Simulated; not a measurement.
# TiPd (Pm-3m): settings compared

The runs below take TiPd through relaxation of cell and atoms, with PBEsol, PBEsol+D3(BJ), PBEsol+D3(BJ)-ATM.

Program: an electronic-structure code. These are calculated values, not measurements. Logs are shortened: lines on timing, memory, paths and dates and some standing lists are left out, and cuts for length are marked.

## Step 1: The crystal as given

Symmetry: Pm-3m, No. 221, cubic system. Conventional cell: a = 3.180 Å, b = 3.180 Å, c = 3.180 Å, α = 90.00°, β = 90.00°, γ = 90.00°. Around Pd (site symmetry m-3m) lie 8 Ti at 2.75 Å. Ti (site symmetry m-3m) is surrounded by 8 Pd at 2.75 Å.

## Step 2: Relaxation of cell and atoms, PBEsol

input.yaml reads:

```yaml
crystal:
  lattice:
    - [3.18, 0.0, 0.0]
    - [0.0, 3.18, 0.0]
    - [0.0, 0.0, 3.18]
  atoms:
    - { symbol: Pd, position: [0.0, 0.0, 0.0] }
    - { symbol: Ti, position: [0.5, 0.5, 0.5] }
hamiltonian:
  xc: pbesol
  pseudopotentials: { kind: paw }
kpoints:
  mp_grid: { grid: [8, 8, 8] }
scf:
  occupations: { method: fermi_dirac, width: 0.05 }
output:
  forces: true
  stress: true
  eigenvalues: true
relax:
  f_tol: 0.01
  max_steps: 40
  cell: { stress_tol: 0.05 }
```

Potentials or basis: built-in PAW.

Launch:

```
$ dft run input.yaml --threads 2 --pin off --max-ram 5632MiB --backend cpu --events-out ev --progress --plain --runs-dir out
```

The program printed:

```text
Warning: RAYON_NUM_THREADS=2 ignored (pool sized by the plan → 2); use --threads N
Engine: dft, aarch64-unknown-linux-gnu
Pseudopotentials: kind: paw
Pseudopotential: Pd, paw, valence charge 18, recommended cutoff 420 eV (normal), Pd.paw
Pseudopotential: Ti, paw, valence charge 12, recommended cutoff 420 eV (normal), Ti.paw
Functional definition: PBEsol
  exchange = pbesol_x
  correlation = pbesol_c
Crystal: 2 atoms, lattice volume = 32.157 Å³
Basis set: ecut = 420 eV, 619 PW (Γ), exchange–correlation on 48×48×48 points (8 copies of the dense FFT grid, shifted against one another)
Bands: 19, of which v1, the nominal top of the filled ones, is band 15 counted from 1 (14 counted from 0)
Symmetry: 48 space group operations
Space group: Pm-3m (ITA 221), of the structure as read, at distance tolerance 3.2e-5 Å
k-points: 35 of 512
Non-local potential: Pd, projectors of the file, l = 0: 2, l = 1: 2, l = 2: 2, l = 3: 1
Non-local potential: Ti, projectors of the file, l = 0: 3, l = 1: 2, l = 2: 3, l = 3: 1
PAW form: soft (Blöchl's): semilocal exchange-correlation on the pseudo side does not see the compensation charge
PAW frozen core: Pd, regenerated for the run's functional, and the local potential with it (the file was generated under x = pbe(κ = 0.804, μ = 0.2195149727645171), c = pbe(β = 0.06672455060314922))
PAW frozen core: Ti, regenerated for the run's functional, and the local potential with it (the file was generated under x = pbe(κ = 0.804, μ = 0.2195149727645171), c = pbe(β = 0.06672455060314922))
PAW one-centre angular grid: Pd, 590 points (default); XC on 64 Gauss nodes
PAW one-centre angular grid: Ti, 590 points (default); XC on 64 Gauss nodes
Initial density: superposition of atomic densities (neutral atoms: chi_scale 0, normalization atom), corrected by the library's trained network
Initial wavefunctions: pseudopotential atomic-orbital guess
Functional: x = pbesol(κ = 0.804, μ = 0.12345679012345678), c = pbesol(β = 0.046)
SCF iter   1: F=—  HF=-9381.486594 eV  |F-HF|=—  |Δ(HF+E_count)|=         —  Δρ=9.73e-3  dr2=2.88e-2  ethr=1.77e-3  ⟨swp⟩=4.9  Hψ=2682  notcnv=0
preconditioner: auto → none  [metal: Δε(μ)=0.054 eV  Ē_g=4.539 eV  σ=0.050 eV  W_gap=0.26  n_scr=6 (ndim 8)  ℏωp=24.5 eV  f_vac=0.000  D(μ)=3.49/eV (n_scr^D=56)  sad-step TF]
SCF iter   2: F=—  HF=-9381.480729 eV  |F-HF|=—  |Δ(HF+E_count)|=   5.87e-3  Δρ=3.76e-3  dr2=4.45e-3  ethr=9.60e-5  ⟨swp⟩=2.5  Hψ=1206  notcnv=0
SCF iter   3: F=—  HF=-9381.479478 eV  |F-HF|=—  |Δ(HF+E_count)|=   1.25e-3  Δρ=4.07e-4  dr2=4.11e-5  ethr=1.48e-5  ⟨swp⟩=2.0  Hψ=1032  notcnv=0
SCF iter   4: F=—  HF=-9381.479463 eV  |F-HF|=—  |Δ(HF+E_count)|=   1.42e-5  Δρ=6.67e-5  dr2=7.97e-7  ethr=1.37e-7  ⟨swp⟩=2.5  Hψ=1108  notcnv=0
iter 5 did not close the SCF: its close was put off for the readings that it lacked (scf_convergence_deferred on its scf_iter line)
SCF iter   5: F=-9381.479464 eV  HF=-9381.479464 eV  |F-HF|=7.23e-9  |Δ(HF+E_count)|=   2.17e-7  Δρ=1.10e-5  dr2=3.26e-8  ethr=2.66e-9  ⟨swp⟩=2.0  Hψ=1112  notcnv=0
SCF iter   6: F=-9381.479464 eV  HF=-9381.479464 eV  |F-HF|=2.02e-10  |Δ(HF+E_count)|=   9.46e-9  Δρ=1.06e-6  dr2=2.26e-10  ethr=1.09e-10  ⟨swp⟩=2.0  Hψ=2126  notcnv=0
SCF 1 converged in 6 iterations: F = -9381.479464 eV  dr2 = 2.26e-10
relax step   1: F+E_penalty+E_count = -9381.47946362 eV  Δ(F+E_penalty+E_count) = +0.000e0 eV  max|allowed force component| = 3.182e-29 eV/Å  Δτ_max = 0.0000 Å  P = -6.848 GPa  Ω = 32.157 Å³  (6 SCF iters, dr2 threshold 1.00e-7 eV, accepted)
Crystal: 2 atoms, lattice volume = 29.326 Å³
Basis set: ecut = 420 eV, 587 PW (Γ), exchange–correlation on 48×48×48 points (8 copies of the dense FFT grid, shifted against one another)
Initial density: handed on by an earlier stage of this run
Initial wavefunctions: those handed on with the density
iter 1 solved again at ethr=2.70e-3 eV; its pass at ethr=3.10e-3 eV (dr2=8.11e-1 eV) is discarded
SCF iter   1: F=—  HF=-9381.570692 eV  |F-HF|=—  |Δ(HF+E_count)|=         —  Δρ=4.00e-2  dr2=8.11e-1  ethr=2.70e-3  ⟨swp⟩=1.0  Hψ=3482  notcnv=0
preconditioner: auto → none  [metal: Δε(μ)=0.047 eV  Ē_g=4.729 eV  σ=0.050 eV  W_gap=0.22  n_scr=6 (ndim 8)  ℏωp=25.7 eV  f_vac=0.000  D(μ)=4.10/eV (n_scr^D=80)]
SCF iter   2: F=—  HF=-9381.488768 eV  |F-HF|=—  |Δ(HF+E_count)|=   8.19e-2  Δρ=1.49e-2  dr2=1.15e-1  ethr=2.70e-3  ⟨swp⟩=1.7  Hψ=718  notcnv=0
SCF iter   3: F=—  HF=-9381.473838 eV  |F-HF|=—  |Δ(HF+E_count)|=   1.49e-2  Δρ=4.28e-3  dr2=8.56e-3  ethr=3.84e-4  ⟨swp⟩=2.0  Hψ=1009  notcnv=0
[... 33 lines left out ...]
SCF iter   1: F=—  HF=-9381.510913 eV  |F-HF|=—  |Δ(HF+E_count)|=         —  Δρ=1.28e-4  dr2=8.96e-6  ethr=2.90e-8  ⟨swp⟩=1.0  Hψ=2787  notcnv=0
preconditioner: auto → none  [metal: Δε(μ)=0.020 eV  Ē_g=4.761 eV  σ=0.050 eV  W_gap=0.10  n_scr=6 (ndim 8)  ℏωp=25.1 eV  f_vac=0.000  D(μ)=3.56/eV (n_scr^D=56)]
SCF iter   2: F=—  HF=-9381.510922 eV  |F-HF|=—  |Δ(HF+E_count)|=   8.63e-6  Δρ=4.27e-5  dr2=9.91e-7  ethr=2.90e-8  ⟨swp⟩=1.0  Hψ=665  notcnv=0
SCF iter   3: F=—  HF=-9381.510923 eV  |F-HF|=—  |Δ(HF+E_count)|=   9.68e-7  Δρ=1.04e-5  dr2=5.43e-8  ethr=3.30e-9  ⟨swp⟩=1.8  Hψ=727  notcnv=0
iter 4 did not close the SCF: its close was put off for the readings that it lacked (scf_convergence_deferred on its scf_iter line)
SCF iter   4: F=-9381.510923 eV  HF=-9381.510923 eV  |F-HF|=2.73e-11  |Δ(HF+E_count)|=   6.42e-9  Δρ=1.55e-6  dr2=3.08e-10  ethr=1.81e-10  ⟨swp⟩=2.1  Hψ=797  notcnv=0
iter 5 did not close the SCF: its close was put off for the readings that it lacked (scf_convergence_deferred on its scf_iter line)
SCF iter   5: F=-9381.510923 eV  HF=-9381.510923 eV  |F-HF|=7.28e-12  |Δ(HF+E_count)|=  6.18e-11  Δρ=2.06e-7  dr2=1.11e-11  ethr=1.03e-12  ⟨swp⟩=2.6  Hψ=1170  notcnv=0
SCF iter   6: F=-9381.510923 eV  HF=-9381.510923 eV  |F-HF|=0.00e0  |Δ(HF+E_count)|=  3.64e-12  Δρ=3.65e-8  dr2=5.72e-13  ethr=1.00e-12  ⟨swp⟩=1.0  Hψ=1470  notcnv=0
SCF 5 converged in 6 iterations: F = -9381.510923 eV  dr2 = 5.72e-13
relax step   5: F+E_penalty+E_count = -9381.51092289 eV  Δ(F+E_penalty+E_count) = +3.033e-7 eV  max|allowed force component| = 2.827e-30 eV/Å  Δτ_max = 0.0000 Å  P = -0.000 GPa  Ω = 30.756 Å³  energy of the carried Pulay correction = +2.626e-4 eV  (6 SCF iters, dr2 threshold 6.60e-9 eV, accepted)
Initial wavefunctions: pseudopotential atomic-orbital guess (no wavefunctions were taken with the density)
iter 1 solved again at ethr=3.55e-8 eV; its pass at ethr=3.10e-3 eV (dr2=1.07e-5 eV) is discarded
SCF iter   1: F=—  HF=-9381.510620 eV  |F-HF|=—  |Δ(HF+E_count)|=         —  Δρ=6.57e-5  dr2=2.26e-7  ethr=3.55e-8  ⟨swp⟩=3.0  Hψ=4330  notcnv=0
preconditioner: auto → none  [metal: Δε(μ)=0.019 eV  Ē_g=4.760 eV  σ=0.050 eV  W_gap=0.10  n_scr=6 (ndim 8)  ℏωp=25.1 eV  f_vac=0.000  D(μ)=3.57/eV (n_scr^D=56)]
SCF iter   2: F=—  HF=-9381.510626 eV  |F-HF|=—  |Δ(HF+E_count)|=   5.47e-6  Δρ=3.08e-5  dr2=6.13e-8  ethr=7.53e-10  ⟨swp⟩=2.0  Hψ=1179  notcnv=0
SCF iter   3: F=—  HF=-9381.510626 eV  |F-HF|=—  |Δ(HF+E_count)|=   1.77e-8  Δρ=7.34e-6  dr2=9.85e-9  ethr=2.04e-10  ⟨swp⟩=2.0  Hψ=873  notcnv=0
SCF iter   4: F=—  HF=-9381.510626 eV  |F-HF|=—  |Δ(HF+E_count)|=   1.50e-9  Δρ=1.29e-6  dr2=1.25e-10  ethr=3.28e-11  ⟨swp⟩=2.0  Hψ=1117  notcnv=0
iter 5 did not close the SCF: its close was put off for the readings that it lacked (scf_convergence_deferred on its scf_iter line)
SCF iter   5: F=-9381.510626 eV  HF=-9381.510626 eV  |F-HF|=1.82e-12  |Δ(HF+E_count)|=  1.02e-10  Δρ=1.57e-7  dr2=4.97e-12  ethr=1.00e-12  ⟨swp⟩=1.0  Hψ=665  notcnv=0
SCF iter   6: F=-9381.510626 eV  HF=-9381.510626 eV  |F-HF|=0.00e0  |Δ(HF+E_count)|=  1.82e-12  Δρ=7.45e-9  dr2=4.70e-15  ethr=1.00e-12  ⟨swp⟩=3.0  Hψ=2532  notcnv=0
SCF 6 converged in 6 iterations: F = -9381.510626 eV  dr2 = 4.70e-15
relax step   6: F+E_penalty+E_count = -9381.51062588 eV  Δ(F+E_penalty+E_count) = +2.970e-4 eV  max|allowed force component| = 4.470e-30 eV/Å  Δτ_max = 0.0000 Å  P = +0.013 GPa  Ω = 30.756 Å³  stress off target by 1.27e-2 GPa  SCF on the basis re-selected at this cell (its energy is not comparable with the rows above)  (6 SCF iters)
basis re-selected at this cell: Δ(F+E_penalty+E_count) = +2.970e-4 eV, ΔP = +0.013 GPa vs the last step (what re-selecting the basis moved, of the pressure what is left beyond the Pulay correction that the steps carried, after the strain that the cell walked since its last selection, with what the two solves' SCF thresholds leave and, on support functions, any second-order correction that the steps lacked; it is no measure of the basis error at this ecutwfc). This SCF's stress stands 1.27e-2 GPa from its target on what of the cell is left free (relax.cell.stress_tol is 5.00e-2 GPa) and its largest allowed force component is 4.47e-30 eV/Å (relax.f_tol is 1.00e-2 eV/Å): within both
SCF converged after 6 iterations
Free energy (F): -9381.510626 eV
Harris-Foulkes:  -9381.510626 eV  (|F-HF|=0.00e0)
Internal energy: -9381.481952 eV  (E = F + TS)
E sigma→0 (E₀):  -9381.496289 eV
Entropy (-TS):   -0.028674 eV (-14.337 meV/atom)
Fermi energy:    17.726508 eV
--- Per-component energies (eV) ---
  E_band       = -306.890793
  E_kinetic    = 786.652894
  E_local      = -2663.899886  (includes V_loc(G=0)·N_el)
  E_nonlocal   = 225.872684
  E_hartree    = 1088.895645
  E_xc         = -265.784114
  E_vxc        = -334.523959  (∫ρ·V_xc dr)
  E_paw        = -4706.197602  (= ΣΔE_a)
  E_vpaw       = -498.784186  (= ΣTr[D̂ρ^β])
  E_aug_tail   = 0.000368  (compensation charges beyond the density's cutoff)
  E_ewald      = -3847.463851
  E_core_change = 0.441908  (= ΣΔE_core)
  E_smearing   = -0.028674  (= −TS)
  E_closure    = 0.000000  (closes the sum)
  Σ components = -9381.510626   (vs F -9381.510626, Δ=0.00e0)
--- Forces (eV/Å), atoms counted from 1 ---
  atom   1  Pd     0.00000000    -0.00000000     0.00000000
  atom   2  Ti     0.00000000    -0.00000000     0.00000000
  max |Σ_I F_I| component: 9.99e-30 eV/Å
--- Stress (GPa, compression-positive) ---
        0.012737       0.000000       0.000000
        0.000000       0.012737      -0.000000
        0.000000      -0.000000       0.012737
  P = ⅓ Tr σ = 0.0127 GPa (0.127 kbar)
--- Band table (eV; the first three rows and the last of 35) ---
  k-point 0: bands = ["-67.4207", "-39.4629", "-33.1369", "-33.1369", "-33.1369", "-15.7196", "-15.7196", "-15.7196", "10.1914", "12.3489", "12.3489", "14.6030", "14.6030", "14.6030", "18.2276", "18.2276", "20.0134", "20.0134", "20.0134"]
  k-point 1: bands = ["-67.4202", "-39.4610", "-33.1436", "-33.1361", "-33.1361", "-15.7483", "-15.7183", "-15.7183", "10.4828", "12.4582", "12.5222", "14.5534", "14.5534", "14.6581", "18.0469", "18.2883", "19.6308", "19.6308", "19.9224"]
  k-point 2: bands = ["-67.4192", "-39.4563", "-33.1597", "-33.1343", "-33.1343", "-15.8171", "-15.7153", "-15.7153", "11.2824", "12.7531", "12.9834", "14.4383", "14.4383", "14.7989", "17.5805", "18.3318", "18.9035", "18.9035", "19.6957"]
  k-point 34: bands = ["-67.4119", "-39.4125", "-33.1789", "-33.1789", "-33.1789", "-15.8717", "-15.8717", "-15.8717", "13.1944", "13.1944", "13.1944", "15.8104", "15.8104", "15.9492", "15.9492", "15.9492", "20.2140", "20.2140", "24.7533"]
--- Relaxed structure (5 steps of the walk, 4 accepted, 1 SCFs on fresh bases) ---
  F+E_penalty+E_count = -9381.51062588 eV   max|allowed force component| = 4.470e-30 eV/Å   (the final SCF, on the basis selected at the relaxed cell)
  cell:  # Å, volume = 30.7564 Å³
    - [3.133129487221676, 1.7854975526089998e-34, 6.419766481290786e-35]
    - [-7.824090399073146e-35, 3.133129487221676, 6.419766481290786e-35]
    - [2.5679065925163143e-34, 6.419766481290786e-35, 3.133129487221676]
  atoms:
    - { symbol: Pd, position: [-7.68859711656207e-47, -1.5361750538833776e-97, -1.1475518084420996e-48] }
    - { symbol: Ti, position: [0.5, 0.5, 0.5] }
```

It took 4 s on 2 threads of Arm Neoverse V2, shared host; peak memory 0.31 GiB.

Results:

```yaml
Free_energy: -9381.5106 eV
Relaxed_volume: 15.38 Å³/atom
Relaxed_cell: a = 3.133 Å, b = 3.133 Å, c = 3.133 Å, α = 90.00°, β = 90.00°, γ = 90.00°
Space_group_after_relaxing_to_0.05_Å: Pm-3m (No. 221)
Energy_gained_by_relaxing: 15.6 meV/atom
Ionic_steps: 5
Pressure_after_relaxing: 0.0 GPa
Band_gap_on_the_k_mesh: none (metal or under the smearing width)
```

The path:
```csv
step,energy change (eV),largest force (eV/Å),volume (Å³)
1,0.0000,0.0000,32.16
2,-0.0312,0.0000,30.87
3,-0.0315,0.0000,30.75
4,-0.0315,0.0000,30.76
5,-0.0312,0.0000,30.76
```

Final structure:
```yaml
crystal:
  lattice:
    - [3.13313, 0.00000, 0.00000]
    - [0.00000, 3.13313, 0.00000]
    - [0.00000, 0.00000, 3.13313]
  atoms:
    - { symbol: Pd, position: [0.00000, 0.00000, 0.00000] }
    - { symbol: Ti, position: [0.50000, 0.50000, 0.50000] }
```

Caveat: the plane-wave basis is chosen anew once the cell has moved, so the energies of steps on either side of that aren't comparable; the PAW data sets come from PBE, with cores solved anew for the run's functional, which leaves a small shift of forces and pressure.

(Continued in part 2 of 2.)
